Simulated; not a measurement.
Geometry optimisation: input, command and trajectory.

```yaml
crystal:
  lattice:
    - [2.16861712, -13.18147846, 0.0]
    - [2.16861712, 13.18147846, 0.0]
    - [0.0, 0.0, 4.33836631]
  atoms:
    - { symbol: "Y", position: [0.17161956, 0.82838044, 0.25] }
    - { symbol: "Y", position: [0.82838044, 0.17161956, 0.75] }
    - { symbol: Te, position: [0.92437697, 0.07562303, 0.25] }
    - { symbol: Te, position: [0.07562303, 0.92437697, 0.75] }
    - { symbol: Te, position: [0.57561988, 0.42438012, 0.25] }
    - { symbol: Te, position: [0.42438012, 0.57561988, 0.75] }
    - { symbol: Te, position: [0.29318038, 0.70681962, 0.25] }
    - { symbol: Te, position: [0.70681962, 0.29318038, 0.75] }
basis:
  ecutwfc: 420
kpoints:
  mp_grid: { grid: [8, 8, 8] }
hamiltonian:
  xc: pbe
  dispersion: d3bj
scf:
  occupations: { method: gaussian, width: 0.1 }
output:
  forces: true
  stress: true
  eigenvalues: true
  write_density: true
  write_potential: true
  elf: true
  volumetric_format: npy
relax:
  adjacent_minimum: "off"
  f_tol: 0.02
  max_steps: 70
  cell: { stress_tol: 0.1 }
```

```bash
dft run input.yaml --threads 2 --pin off --max-ram 5120MiB --backend cpu --events-out ev --progress --plain --runs-dir out
```

Theory: DFT PBE+D3(BJ), scalar-relativistic, plane waves, PAW.

Of 7 frames 7 are shown, positions in Å and forces in eV/Å; the SCF threshold varies from step to step. Steps run on the plane waves of an earlier cell, with a Pulay correction in the pressure. The basis is chosen afresh for the last frame, the zero of the energies, and at times for earlier ones too; energy and pressure step there, also at an unchanged geometry. The mark taken_back stands on steps that the optimiser undid.

```xyz
8
Lattice="2.1686 -13.1815 0.0000 2.1686 13.1815 0.0000 0.0000 0.0000 4.3384" Properties=species:S:1:pos:R:3:forces:R:3 pbc="T T T" step=1 free_energy_over_end_meV_per_atom=15.06 pressure_GPa=-2.28
Y     2.1686    8.6571    1.0846    0.0000    0.0390    0.0000
Y     2.1686   -8.6571    3.2538    0.0000   -0.0390    0.0000
Te    2.1686  -11.1878    1.0846    0.0000    0.0506    0.0000
Te    2.1686   11.1878    3.2538    0.0000   -0.0506    0.0000
Te    2.1686   -1.9936    1.0846    0.0000   -0.0521    0.0000
Te    2.1686    1.9936    3.2538    0.0000    0.0521    0.0000
Te    2.1686    5.4524    1.0846    0.0000   -0.0074    0.0000
Te    2.1686   -5.4524    3.2538    0.0000    0.0074    0.0000
8
Lattice="2.1222 -12.5419 0.0000 2.1222 12.5419 0.0000 0.0000 0.0000 4.2415" Properties=species:S:1:pos:R:3:forces:R:3 pbc="T T T" step=2 free_energy_over_end_meV_per_atom=4.07 pressure_GPa=1.60
Y     2.1222    8.3068    1.0604    0.0000    0.0934    0.0000
Y     2.1222   -8.3068    3.1811    0.0000   -0.0934    0.0000
Te    2.1222  -10.7964    1.0604    0.0000    0.0353    0.0000
Te    2.1222   10.7964    3.1811    0.0000   -0.0353    0.0000
Te    2.1222   -1.7465    1.0604    0.0000   -0.0455    0.0000
Te    2.1222    1.7465    3.1811    0.0000    0.0455    0.0000
Te    2.1222    5.1488    1.0604    0.0000    0.0388    0.0000
Te    2.1222   -5.1488    3.1811    0.0000   -0.0388    0.0000
8
Lattice="2.1459 -12.7245 0.0000 2.1459 12.7245 0.0000 0.0000 0.0000 4.2825" Properties=species:S:1:pos:R:3:forces:R:3 pbc="T T T" step=3 free_energy_over_end_meV_per_atom=0.27 pressure_GPa=-0.10
Y     2.1459    8.4077    1.0706    0.0000   -0.0133    0.0000
Y     2.1459   -8.4077    3.2119    0.0000    0.0133    0.0000
Te    2.1459  -10.8880    1.0706    0.0000   -0.0374    0.0000
Te    2.1459   10.8880    3.2119    0.0000    0.0374    0.0000
Te    2.1459   -1.8398    1.0706    0.0000    0.0371    0.0000
Te    2.1459    1.8398    3.2119    0.0000   -0.0371    0.0000
Te    2.1459    5.2392    1.0706    0.0000    0.0062    0.0000
Te    2.1459   -5.2392    3.2119    0.0000   -0.0062    0.0000
8
Lattice="2.1486 -12.6083 0.0000 2.1486 12.6083 0.0000 0.0000 0.0000 4.2835" Properties=species:S:1:pos:R:3:forces:R:3 pbc="T T T" step=4 free_energy_over_end_meV_per_atom=-0.20 pressure_GPa=-0.04
Y     2.1486    8.3410    1.0709    0.0000    0.0157    0.0000
Y     2.1486   -8.3410    3.2126    0.0000   -0.0157    0.0000
Te    2.1486  -10.8210    1.0709    0.0000   -0.0005    0.0000
Te    2.1486   10.8210    3.2126    0.0000    0.0005    0.0000
Te    2.1486   -1.7915    1.0709    0.0000   -0.0023    0.0000
Te    2.1486    1.7915    3.2126    0.0000    0.0023    0.0000
Te    2.1486    5.1828    1.0709    0.0000    0.0038    0.0000
Te    2.1486   -5.1828    3.2126    0.0000   -0.0038    0.0000
8
Lattice="2.1490 -12.6332 0.0000 2.1490 12.6332 0.0000 0.0000 0.0000 4.2737" Properties=species:S:1:pos:R:3:forces:R:3 pbc="T T T" step=5 free_energy_over_end_meV_per_atom=-0.13 pressure_GPa=-0.01 taken_back
Y     2.1490    8.3645    1.0684    0.0000   -0.0234    0.0000
Y     2.1490   -8.3645    3.2053    0.0000    0.0234    0.0000
Te    2.1490  -10.8461    1.0684    0.0000    0.0093    0.0000
Te    2.1490   10.8461    3.2053    0.0000   -0.0093    0.0000
Te    2.1490   -1.7956    1.0684    0.0000   -0.0034    0.0000
Te    2.1490    1.7956    3.2053    0.0000    0.0034    0.0000
Te    2.1490    5.2059    1.0684    0.0000   -0.0718    0.0000
Te    2.1490   -5.2059    3.2053    0.0000    0.0718    0.0000
8
Lattice="2.1485 -12.6284 0.0000 2.1485 12.6284 0.0000 0.0000 0.0000 4.2768" Properties=species:S:1:pos:R:3:forces:R:3 pbc="T T T" step=6 free_energy_over_end_meV_per_atom=-0.24 pressure_GPa=0.00
Y     2.1485    8.3562    1.0692    0.0000   -0.0005    0.0000
Y     2.1485   -8.3562    3.2076    0.0000    0.0005    0.0000
Te    2.1485  -10.8376    1.0692    0.0000   -0.0014    0.0000
Te    2.1485   10.8376    3.2076    0.0000    0.0014    0.0000
Te    2.1485   -1.7966    1.0692    0.0000    0.0008    0.0000
Te    2.1485    1.7966    3.2076    0.0000   -0.0008    0.0000
Te    2.1485    5.1937    1.0692    0.0000   -0.0039    0.0000
Te    2.1485   -5.1937    3.2076    0.0000    0.0039    0.0000
8
Lattice="2.1485 -12.6284 0.0000 2.1485 12.6284 0.0000 0.0000 0.0000 4.2768" Properties=species:S:1:pos:R:3:forces:R:3 pbc="T T T" step=7 free_energy_over_end_meV_per_atom=0.00 pressure_GPa=0.00
Y     2.1485    8.3562    1.0692    0.0000   -0.0005    0.0000
Y     2.1485   -8.3562    3.2076    0.0000    0.0005    0.0000
Te    2.1485  -10.8376    1.0692    0.0000   -0.0015    0.0000
Te    2.1485   10.8376    3.2076    0.0000    0.0015    0.0000
Te    2.1485   -1.7966    1.0692    0.0000    0.0009    0.0000
Te    2.1485    1.7966    3.2076    0.0000   -0.0009    0.0000
Te    2.1485    5.1937    1.0692    0.0000   -0.0038    0.0000
Te    2.1485   -5.1937    3.2076    0.0000    0.0038    0.0000
```

The run took 5.1 min on 2 threads of Intel(R) Xeon(R) Platinum 8488C (Sapphire Rapids), on a shared host, peak memory 1.5 GiB.